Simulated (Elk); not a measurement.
## Ta: equation of state with PBEsol

**Experimental background.**

From “Refinement of the equation of state of tantalum”, 2004, arxiv:cond-mat/0403080, for a bulk crystal of Ta: bulk modulus 194 GPa.

Crystal: Ta.

```
Ta
1.0
    -1.65128    1.65128    1.65128
     1.65128   -1.65128    1.65128
     1.65128    1.65128   -1.65128
Ta
1
Direct
  0.00000 0.00000 0.00000
```

```yaml
Program: Elk 11.2.3 (patched build)
Task: equation of state
Functional: PBEsol
Potentials_or_basis: APW+lo converged
rgkmax: 10
k_mesh: 11 × 11 × 11
Occupations: fermi-dirac, width 0.05 eV
Spin: no spin polarisation
```

| Property | Result |
| --- | --- |
| Equilibrium volume | 17.62 Å³/atom |
| Bulk modulus | 212 GPa |
| Pressure derivative of the bulk modulus | 4.4 |

Energy against volume, from the lowest point:
| volume (Å³/atom) | energy (meV/atom) |
| --- | --- |
| 16.930 | 19.24 |
| 17.290 | 4.19 |
| 17.650 | 0.00 |
| 18.010 | 5.44 |
| 18.371 | 19.49 |
| 18.731 | 41.21 |
| 19.091 | 70.03 |

All runs of the series together: 88 s on 4 threads of Intel(R) Xeon(R) Platinum 8375C CPU @ 2.90GHz (Ice Lake), with other jobs on the host.

A measured bulk modulus of Ta is 194 GPa (quoted in “Refinement of the equation of state of tantalum”, 2004, arxiv:cond-mat/0403080); the calculated 212 GPa misses it by +9.0 %. The fit is for a static lattice scaled at fixed shape and fixed fractional positions.

The run has no spin-orbit coupling, so splittings on Ta are missing.
